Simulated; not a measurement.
NbSiAs: computed properties

All numbers below come from DFT PBE, scalar-relativistic, plane waves, PAW.

Settings: cutoff 420 eV, Γ-centred mesh 10×10×6 on the computed 6-atom cell, Gaussian smearing of 0.10 eV; no spin polarisation.

The structure is relaxed at this level of theory with its symmetry kept. Whether it is the stable form of this composition wasn't checked.

Symmetry: P4/nmm, No. 129, tetragonal system. Conventional cell: a = 3.511 Å, b = 3.511 Å, c = 7.954 Å, α = 90.00°, β = 90.00°, γ = 90.00°. Around Nb (site symmetry 4mm) lie 4 Si at 2.68 Å and 5 As at 2.70 to 2.85 Å. Around Si (site symmetry -4m2) lie 4 Si at 2.48 Å and 4 Nb at 2.68 Å. As (site symmetry 4mm) has 5 Nb at 2.70 to 2.85 Å and 4 As at 3.05 Å as nearest neighbours.

| Property | Result |
| --- | --- |
| Volume per atom | 16.34 Å³ |
| Formation energy from the elements' standard states (uncorrected) | -0.603 eV/atom |
| Kohn–Sham band gap | none (metal) |
| Density of states at the Fermi level | 0.65 states/eV per cell |
| Löwdin character within 0.5 eV of the Fermi level | Nb 4d 60 %, As 4p 21 %, Si 3p 9 % |
| Bulk modulus | 151 GPa |
| Its pressure derivative | 4.6 |
| Bader charges (e) | Nb (2 in the cell) 1.05, Si (2 in the cell) -0.36, As (2 in the cell) -0.68 |

Run times: 12 of the runs behind this needed 1.4 s to 1.9 min of wall time each (median 28 s), on one thread (processor not recorded). For example: PBE fixed-volume relaxation (7 runs), 24 to 33 s each; PBE single point, 52 s; PBE cell relaxation, 1.9 min. This isn't a like-for-like benchmark. The program was a development build.
